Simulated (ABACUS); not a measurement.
LuP:

```
CELL_PARAMETERS angstrom
0.00000 2.76186 2.76186
2.76186 0.00000 2.76186
2.76186 2.76186 0.00000
ATOMIC_POSITIONS crystal
Lu 0.00000 0.00000 0.00000
P 0.50000 0.50000 0.50000
```

The cell comes from a database or a generator and needn't be the stable form of this composition.

* Program: ABACUS 3.10.1
* Task: single point
* Functional: PBE
* Potentials or basis: PseudoDojo NC SR 0.4.1 PBE standard
* Cutoff: 1361 eV
* Density cutoff: 5442 eV
* Basis: plane waves
* k mesh: 8 × 8 × 8
* Occupations: fermi-dirac, width 0.05 eV
* Spin: no spin polarisation

On this cell: largest force zero by symmetry; band gap on the k mesh none (metal or under the smearing width).

The same run follows on a disturbed copy (atoms moved at random, drawn with an rms of 0.05 Å):

```
Lu P
1.0
     0.00000    2.76186    2.76186
     2.76186    0.00000    2.76186
     2.76186    2.76186    0.00000
Lu P
1 1
Direct
  0.98009 0.00354 0.01725
  0.48992 0.50097 0.49675
```

What changes?

The energy (extrapolated to zero smearing) moves by +7.8 meV/atom; largest force 0.413 eV/Å; band gap on the k mesh none (metal or under the smearing width).

Forces in eV/Å, atoms in the order of the input:
```
Lu  -0.365 -0.160  0.108
P    0.365  0.160 -0.108
```

Time and hardware: of two timed runs behind this (PBE single point; inputs of 2 atoms), the shorter needed 8.5 s of wall time and the longer 74 s, on 4 MPI ranks of Intel Xeon 6975P-C (Granite Rapids). Launch command: `OMP_NUM_THREADS=1 mpirun -np 4 abacus > log`. The hosts were shared with other jobs.
